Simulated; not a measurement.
**Ca4MgB4H6C2O18, one structure, two calculations**

Cell: a Materials Project structure (computed, not necessarily an observed phase), atoms as given.

Space group C2/m (No. 12); a = 17.9275, b = 8.7109, c = 4.5244 Å, β = 101.98°.

| site | Wyckoff | site symmetry | x | y | z |
| --- | --- | --- | --- | --- | --- |
| Ca | 8j | 1 | 0.6559 | 0.2693 | 0.1585 |
| Mg | 2a | 2/m | 0.0000 | 0.0000 | 0.0000 |
| B6 | 4h | 2 | 0.5000 | 0.2758 | 0.5000 |
| B8 | 4i | m | 0.0968 | 0.0000 | 0.6186 |
| H10 | 8j | 1 | 0.5064 | 0.1131 | 0.2055 |
| H14 | 4i | m | 0.2134 | 0.0000 | 0.6991 |
| C | 4i | m | 0.3050 | 0.0000 | 0.2487 |
| O18 | 4i | m | 0.1011 | 0.0000 | 0.3106 |
| O20 | 8j | 1 | 0.5558 | 0.3640 | 0.7202 |
| O24 | 8j | 1 | 0.5442 | 0.1789 | 0.3261 |
| O28 | 8j | 1 | 0.7154 | 0.1306 | 0.6491 |
| O32 | 4i | m | 0.1751 | 0.0000 | 0.8241 |
| O34 | 4i | m | 0.3434 | 0.0000 | 0.0353 |

One atom of each set is listed; the run and its k-mesh use a cell of 35 atoms with edges of 9.97, 9.97, 4.52 Å.

First run. Level of theory: DFT, PBE, plane waves and PAW, scalar-relativistic, 420 eV cutoff, Γ-centred 3×3×5 k-points, Fermi–Dirac smearing 0.02 eV.

| site | V_zz (10²¹ V/m²) | η |
| --- | --- | --- |
| Ca | 2.05 | 0.83 |
| Mg | 2.00 | 0.60 |
| B6 | -0.14 | 0.74 |
| B8 | -0.74 | 0.05 |
| H10 | 4.53 | 0.09 |
| H14 | 3.95 | 0.06 |
| C | 2.68 | 0.11 |
| O18 | 5.93 | 0.03 |
| O20 | 7.98 | 0.79 |
| O24 | 13.60 | 0.91 |
| O28 | 12.14 | 0.82 |
| O32 | 12.21 | 0.59 |
| O34 | 11.18 | 0.88 |

Second run. The same atoms and settings, except that the functional is r2SCAN and the cutoff is 500 eV.

(1) Given the first result, estimate the second.

## Answers

(1) 

```tsv
site	V_zz	η	change of V_zz
Ca	2.13	0.80	+0.08
Mg	2.00	0.66	0.00
B6	-0.16	0.57	-0.02
B8	-0.78	0.05	-0.04
H10	4.44	0.09	-0.09
H14	3.87	0.07	-0.08
C	3.19	0.10	+0.51
O18	6.02	0.04	+0.09
O20	7.95	0.80	-0.03
O24	14.05	0.88	+0.45
O28	12.62	0.80	+0.48
O32	12.60	0.57	+0.39
O34	11.75	0.88	+0.57
```

The largest change of V_zz is on O34, from 11.18 to 11.75. In per cent, |V_zz| changes by +4 on Ca, 0 on Mg, +5 on B, -2 on H, +19 on C, 0 to +5 on O (all sites that start above 0.5). Where |V_zz| stays above 0.1, η moves most on B6, from 0.74 to 0.57.

For the first run: The largest force is 0.3 eV/Å, so the atoms aren't at the calculated equilibrium and relaxing them would move these values.
For the second run: At this cell the principal stresses reach 6 GPa in size with r2SCAN, which can matter for small gradients. The largest force is 0.8 eV/Å, so the atoms aren't at the calculated equilibrium and relaxing them would move these values.

Of two timed runs behind this (inputs of 35 atoms), the shorter took 69 s of wall time and the longer 2.5 min, on one thread of Arm Neoverse V2. Launch command: `dft run input.yaml --threads 1 --pin off --max-ram 2560MiB --backend cpu --events-out ev --progress --plain --runs-dir out`. The hosts were shared with other jobs. The program was a development build.
